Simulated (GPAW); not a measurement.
A run of GPAW 26.7.0 is set up as follows.

The input run.py:

```python
from ase.io import read
from gpaw import PW
from gpaw.dft import DFT

atoms = read('POSCAR')

dft = DFT(atoms,
          mode=PW(600),
          xc='PBE',
          kpts={'size': (9, 9, 8), 'gamma': True},
          occupations={'name': 'fermi-dirac', 'width': 0.05},
          nbands=25,
          convergence={'density': 1e-05, 'energy': 1e-05},
          maxiter=150,
          txt='gpaw.txt')
print(f'Energy: {dft.calculate_energy():.6f} eV')
print('Forces (eV/A):')
print(dft.calculate_forces().round(4))
print('Stress (eV/A^3):', dft.calculate_stress().round(6))
dft.write_gpw_file('gs.gpw')
```

POSCAR

```
ZnPt
1.0
    2.8640000000      0.0000000000      0.0000000000
    0.0000000000      2.8640000000      0.0000000000
    0.0000000000      0.0000000000      3.5100000000
Pt Zn
1 1
Direct
    0.0000000000      0.0000000000      0.0000000000
    0.5000000000      0.5000000000      0.5000000000
```

Potentials or basis: GPAW PAW data sets (gpaw-data 1.2.1), pw.

The run is started by

```console
$ OMP_NUM_THREADS=1 python run.py
```

(1) Predict the band gap on the k mesh.

(2) Estimate the pressure.

Answers

(1) none (metal or under the smearing width).

(2) 2.3 GPa.

The PBE single point behind this (2 atoms in its input) took 40 s on one thread of Arm Neoverse V1. The host was shared with other jobs.
